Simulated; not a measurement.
## RhPb: computed properties

Method: DFT PBEsol, scalar-relativistic, plane waves, PAW.

Cutoff 420 eV; k points 6×6×8 on the computed 6-atom cell (Γ-centred); Gaussian smearing, width 0.10 eV; no spin polarisation.

The structure is relaxed at this level of theory with its symmetry kept. Whether it is the stable form of this composition wasn't checked.

Symmetry: P6/mmm, No. 191, hexagonal system. Conventional cell: a = 5.663 Å, b = 5.663 Å, c = 4.443 Å, α = 90.00°, β = 90.00°, γ = 120.00°. Around Rh (site symmetry mmm) lie 6 Pb at 2.76 to 2.83 Å and 4 Rh at 2.83 Å. Pb (site symmetry -6m2) has 6 Rh at 2.76 Å as nearest neighbours. Around Pb (site symmetry 6/mmm) lie 6 Rh at 2.83 Å.

| Item | Value |
| --- | --- |
| Volume per atom | 20.56 Å³ |
| Formation energy from the elements' standard states (uncorrected) | -0.075 eV/atom |
| Kohn–Sham band gap | none (metal) |
| Density of states at the Fermi level | 2.11 states/eV per cell |
| Löwdin character within 0.5 eV of the Fermi level | Rh 4d 51 %, Pb 6p 40 % |
| Bulk modulus | 129 GPa |
| Its pressure derivative | 5.3 |
| Bader charges (e) | Rh (3 in the cell) -0.43, Pb (2 in the cell) 0.40, Pb (1 in the cell) 0.48 |

Spin-orbit coupling is left out, which matters for the bands of heavy elements.

Cost: 11 of the runs behind this took 1.5 to 47 s of wall time each (median 15 s), on 2 to 4 threads of Arm Neoverse V2 (where recorded). Among them: PBEsol fixed-volume relaxation (7 runs), 13 to 26 s each on 2 threads; PBEsol cell relaxation, 34 s on 2 threads; PBEsol single point, 47 s on 2 threads. This isn't a like-for-like benchmark. Some hosts were shared, and the program was a development build.
